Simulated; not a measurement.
Al2O3: a vibration from a frozen displacement

Theory: DFT r2SCAN, scalar-relativistic, plane waves, PAW. The runs took a 500 eV cutoff, a Γ-centred 6×6×6 mesh and Gaussian smearing (0.05 eV). No spin polarisation. Energies are free energies at this smearing, counted from the undisturbed cell; pressure is positive in compression.

The starting cell (relaxed at this level):

```
Al O
1.0
     2.37957    1.37385    4.33164
    -2.37957    1.37385    4.33164
     0.00000   -2.74769    4.33164
Al O
4 6
Cartesian
  0.0000 0.0000 11.0706
  0.0000 0.0000 8.4218
  0.0000 0.0000 1.9243
  0.0000 0.0000 4.5731
  -0.9214 -1.3738 5.4145
  1.6505 -0.1111 5.4145
  -0.7291 1.4849 5.4145
  0.9214 1.3738 7.5804
  -1.6505 0.1111 7.5804
  0.7291 -1.4849 7.5804
```

Every O atom is moved by x along the Cartesian unit vector (0.496, -0.740, 0.453); the cell and all other atoms stay fixed. The cell's volume is 84.96 Å³; the moved atoms weigh 95.994 u together and the others 107.926 u. Some rows repeat others by symmetry and weren't run.

```
  x (Å)  ΔE (meV/cell) total force on the moved atoms along the move (eV/Å) pressure (GPa)
-0.5000        8836.02                                               48.6050         47.9584
-0.4375        6196.55                                               36.4398         35.2107
-0.3750        4219.48                                               27.2417         24.9976
-0.3125        2747.39                                               20.1622         16.8813
-0.2500        1667.72                                               14.5996         10.5615
-0.1875         900.11                                               10.1126          5.8315
-0.1250         388.36                                                6.3617          2.5480
-0.0625          95.37                                                3.0702          0.6147
 0.0000           0.00                                                0.0000         -0.0237
 0.0625          95.37                                               -3.0702          0.6147
 0.1250         388.36                                               -6.3617          2.5480
 0.1875         900.11                                              -10.1126          5.8315
 0.2500        1667.72                                              -14.5996         10.5615
 0.3125        2747.39                                              -20.1622         16.8813
 0.3750        4219.48                                              -27.2417         24.9976
 0.4375        6196.55                                              -36.4398         35.2107
 0.5000        8836.02                                              -48.6050         47.9584
```

Problem. What frequency belongs to this motion?

Solution. The force constant is k = −dF/dx = 49.123 eV/Å², from the parabola through x = -0.0625, 0 and 0.0625. In every cell the moved atoms swing against the rest, so the mass is μ = m₁m₂/(m₁ + m₂) = 50.805 u, and ν̃ = 521.5 cm⁻¹ × √(|k|/μ) = 513 cm⁻¹. The pattern needn't be a normal mode: ν̃² is then a weighted mean of the squared nonzero frequencies at the zone centre of this cell, taken without macroscopic field, so it lies between the lowest and the highest of them.

Problem. How far does the harmonic law reach?

Solution. At x = -0.500 Å, kx²/2 = 6140.31 meV against the computed 8836.02 meV (+43.9 %): the well stiffens in this direction at large amplitude.

Problem. The pressure changes with x². What does that say about the frequency under compression?

Solution. With E = k(V)x²/2, k ∝ V^(−2γ) and x scaling with the cell as V^(1/3), P − P0 = −∂E/∂V = (2γ − 2/3) ΔE/V. At x = 0.1250 Å, V(P − P0) = 84.96 × 2.57163 / 160.2 eV = 1363.76 meV and ΔE = 388.36 meV, so γ = 1/3 + V(P − P0)/(2ΔE) = 2.09. This is the Grüneisen parameter of the motion under uniform scaling of the cell: shrinking the cell evenly by 1 % in volume raises the frequency by about 2.09 %.

Moving the oxygen sublattice rigidly against aluminium is a polar distortion, odd under the inversion of corundum. This makes the well even in x and leaves the Raman-active modes out of the average. Because the chosen direction has components both along and across the trigonal axis, it mixes A2u and Eu motion. The 513 cm⁻¹ is therefore a measure of overall infrared-active lattice stiffness and shouldn't be assigned to a single band.

The restoring force grows faster than linearly throughout the scan, as expected when some Al–O contacts shorten and closed-shell repulsion rises steeply. The same asymmetry of the bond potential explains the positive pressure: compressed contacts push outward more strongly than stretched ones pull inward. The sizeable Grüneisen parameter of 2.09 probably also reflects the partial cancellation of short-range repulsion by dipolar forces in transverse polar modes, since the repulsion strengthens faster on compression. It can't stand in for the thermal Grüneisen parameter, which also averages over acoustic and non-polar modes.

Time and hardware: 9 of the runs behind this (r2SCAN single point; inputs of 10 atoms) needed 3.2 to 15 s of wall time each (median 13 s), on 2 threads of AMD EPYC 9R45 (Zen 5). Launch command: `dft run input.yaml --threads 2 --pin off --max-ram 5120MiB --backend cpu --events-out ev --progress --plain --runs-dir out`. The hosts were shared with other jobs. The program was a development build.
